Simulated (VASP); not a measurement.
# AlP: optical spectrum of independent particles, by functional

AlP, F-43m (no. 216), 2 atoms in the cell.

| Functional | ε at zero frequency, electronic | Refractive index at 633 nm | Refractive index at 1064 nm | Direct gap on the mesh (eV) | Time (s) |
|---|---|---|---|---|---|
| PBE | 8.77 | 3.21 | 3.04 | 3.35 | 5.0 |
| LDA | 9.19 | 3.31 | 3.12 | 3.16 | 4.3 |
| PBEsol | 9.08 | 3.29 | 3.10 | 3.24 | 4.4 |
| r2SCAN | 7.67 | 2.95 | 2.83 | 4.05 | 31 |
| TB-mBJ | 6.92 | 2.78 | 2.68 | 4.31 | 28 |
| AM05 | 8.93 | 3.25 | 3.07 | 3.33 | 6.7 |

Limits: The pull between electron and hole is left out; rows 1, 2, 3, 4, 6: the onset follows the functional's gap, which semilocal functionals usually make too small.

## Input of the first row

INCAR:
```
SYSTEM = AlP
PREC = Accurate
ENCUT = 300
ISMEAR = 0
SIGMA = 0.02
EDIFF = 1E-7
LASPH = .True.
KPAR = 4
LWAVE = .True.
LCHARG = .False.
LOPTICS = .True.
ALGO = Normal
NBANDS = 20
NEDOS = 2000
CSHIFT = 0.1
GGA = PE
```

KPOINTS:
```
k-points
0
Gamma
  10 10 10
```

POSCAR:
```
AlP
1.0
    0.0000000000      2.7255000000      2.7255000000
    2.7255000000      0.0000000000      2.7255000000
    2.7255000000      2.7255000000      0.0000000000
P Al
1 1
Direct
    0.7500000000      0.7500000000      0.7500000000
    0.0000000000      0.0000000000      0.0000000000
```

Commands:
```
cat potpaw_PBE.64/P/POTCAR potpaw_PBE.64/Al/POTCAR > POTCAR
mpirun -np 4 vasp_std > vasp.out
```

Changes of the last row against the first:
```
- GGA = PE
+ GGA = AM
```

VASP 6.6.1 took 5.0 s on 4 cores (AMD EPYC 9R45 (Zen 5)), a shared host.
